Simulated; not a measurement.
MnAu under changes of volume

One of the cells (16.827 Å³/atom); the others are scaled copies at fixed shape and fractional positions:

```
Au Mn
1.0
     3.18872    0.00000    0.00000
     0.00000    3.18872    0.00000
     0.00000    0.00000    3.30986
Au Mn
1 1
Direct
  0.00000 0.00000 0.00000
  0.50000 0.50000 0.50000
```

The cell comes from a database or a generator and needn't be the stable form of this composition.

* Program: an electronic-structure code
* Functional: PBE
* Potentials or basis: built-in PAW
* Cutoff: 420 eV (not typed: the program's choice for these potentials)
* k mesh: 8 × 8 × 8
* Occupations: fermi-dirac, width 0.05 eV
* Spin: collinear spin, ferromagnetic start
* Starting moments: [0.0, 4.0] μB

| volume (Å³/atom) | energy over the lowest point (meV/atom) | pressure (GPa) | moment (μB per cell) |
| --- | --- | --- | --- |
| 15.818 | 13.20 | 5.9 | 3.96 |
| 16.154 | 3.92 | 3.1 | 4.01 |
| 16.491 | 0.00 | 0.7 | 4.06 |
| 16.827 | ? | ? | ? |
| 17.164 | 5.98 | -3.4 | 4.15 |
| 17.500 | 14.99 | -5.1 | 4.19 |
| 17.837 | 27.47 | -6.7 | 4.22 |

Q: What does the run at 16.827 Å³/atom give?

A: Energy over the lowest point 0.84 meV/atom; pressure -1.5 GPa; moment 4.11 μB per cell.

Worked out: A Birch-Murnaghan fit of order 3 (a polynomial in V^(-2/3)) to the other rows has its minimum at 16.60 Å³/atom with B0 = V·E''(V) = 109 GPa and B' = 4.3 at fixed shape and positions, which overstates the stiffness. It gives 0.84 meV/atom at 16.827 Å³/atom, against the run's 0.84, and -dE/dV = -1.5 GPa, against -1.5. A parabola through the other rows of the moment, of slope 0.131 μB per Å³/atom there, gives 4.11 μB, against the run's 4.11.

Energies are extrapolated to zero smearing.

Time and hardware: 7 timed runs behind this (PBE single point; inputs of 2 atoms) needed 5.4 to 6.9 s of wall time each (median 6.2 s), on 2 threads of Arm Neoverse V1. Launch command: `dft run input.yaml --threads 2 --pin off --max-ram 5120MiB --backend cpu --events-out ev --progress --plain --runs-dir out`. The hosts were shared, and the program was a development build.
